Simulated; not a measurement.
# CuPd under strain

The calculation used DFT PBE, scalar-relativistic, plane waves, PAW. Settings: 420 eV cutoff, 14×14×14 k-mesh, Gaussian smearing of 0.10 eV, no spin polarisation.

Starting point, cell and atoms relaxed:

```yaml
crystal:
  lattice:
    - [3.01479, 0.00000, 0.00000]
    - [0.00000, 3.01479, 0.00000]
    - [0.00000, 0.00000, 3.01479]
  atoms:
    - { symbol: Cu, position: [0.00000, 0.00000, 0.00000] }
    - { symbol: Pd, position: [0.50000, 0.50000, 0.50000] }
```

Deformation: shear that moves c along a by the strain times its height over the a-b plane, the cell held and the atoms relaxed, all within the symmetry that the strain leaves. Energies are extrapolated to zero smearing.

```
strain (%)  ΔE (meV/atom) a (Å) b (Å) c (Å)
      +0.0            0.0  3.015  3.015  3.015
      +1.0            0.4  3.015  3.015  3.015
      +2.0            1.6  3.015  3.015  3.015
      +3.0            3.5  3.015  3.015  3.016
      +4.0            6.2  3.015  3.015  3.017
      +6.0           13.8  3.015  3.015  3.020
```

Problem. What stiffness (1/V) d²E/dε² at zero strain does a cubic fit over all points give?

Solution. A cubic fit gives (1/V) d²E/dε² = 90 GPa at zero strain (the shear constant for this plane and direction).

Run times: 6 of the runs behind this (PBE single point; inputs of 2 atoms) took 4.1 to 15 s of wall time each (median 15 s), on one thread (processor not recorded). The program was a development build.
